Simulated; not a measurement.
## GdTlTe₂ (R-3m): spiral energies by the generalised Bloch theorem

```
CELL_PARAMETERS angstrom
2.24620 1.29684 8.12865
-2.24620 1.29684 8.12865
0.00000 -2.59369 8.12865
ATOMIC_POSITIONS crystal
Gd 0.00000 0.00000 0.00000
Tl 0.50000 0.50000 0.50000
Te 0.73841 0.73841 0.73841
Te 0.26159 0.26159 0.26159
```

The geometry is a structure from the Materials Project, held fixed and not relaxed.

The runs share PBE, 6×6×6 k mesh, Fermi–Dirac smearing of 0.05 eV. PAW means the program on its default frozen-core files; LAPW is all-electron LAPW. Site moments are integrated in spheres about the atoms, whose radii differ between the methods. Start moments of the first PAW run (μB): Gd1 -6.9.

Flat spirals without spin–orbit coupling: moments start in the xy plane and turn about z by q·R from cell to cell, and their directions inside a cell are free. q runs from Γ to L = (0.500, 0.000, 0.000) in reciprocal cell vectors. Energies count from each method's run at q = 0. Each q is a vector of the k mesh, and the mesh is shifted by q/2 where needed, so that both spin components are sampled on the same points as at q = 0. In the program a GGA is taken by the program's default for non-collinear spins.

**Question.** Where along the line is the energy lowest?

**Answer.** The lowest point lies at 1.000 of the way, 6.0 meV/cell under q = 0, so the antiferromagnetic state at the zone boundary wins along this line.
```json
{"fraction of Γ–L": "0.000", "|q| (1/Å)": "0.000", "ΔF PAW (meV/cell)": "0.0", "ΔF LAPW (meV/cell)": "0.0", "largest moment, PAW (μB)": "6.92"}
{"fraction of Γ–L": "0.333", "|q| (1/Å)": "0.273", "ΔF PAW (meV/cell)": "-2.1", "ΔF LAPW (meV/cell)": "-2.2", "largest moment, PAW (μB)": "6.92"}
{"fraction of Γ–L": "0.667", "|q| (1/Å)": "0.545", "ΔF PAW (meV/cell)": "-4.9", "ΔF LAPW (meV/cell)": "–", "largest moment, PAW (μB)": "6.91"}
{"fraction of Γ–L": "1.000", "|q| (1/Å)": "0.818", "ΔF PAW (meV/cell)": "-6.0", "ΔF LAPW (meV/cell)": "-6.1", "largest moment, PAW (μB)": "6.91"}
```

Without U a semilocal functional puts the f levels too near the Fermi level, which can change moments and the order of magnetic states; site and cell moments are spin moments. Spin–orbit coupling is left out although heavy atoms are present. In at least one run the program's final test of stability wasn't made or came to no verdict. With open f shells a run can end in a state that isn't the lowest. These are results for the start and cell typed. The real compound can order otherwise, in a larger cell, or not at all, since semilocal functionals without spin fluctuations often overstate magnetism; near a collapse of the moment, mesh and smearing move it by tens of per cent.

Time and hardware: 7 timed runs behind this (inputs of 4 atoms) took 3.4 to 31 min of wall time each (median 7.9 min), on 2 threads of Arm Neoverse N1. Launch command: `dft run input.yaml --threads 2 --pin off --max-ram 6144MiB --backend cpu --events-out ev --progress --plain --runs-dir out`. The hosts were shared with other jobs. The program was a development build.
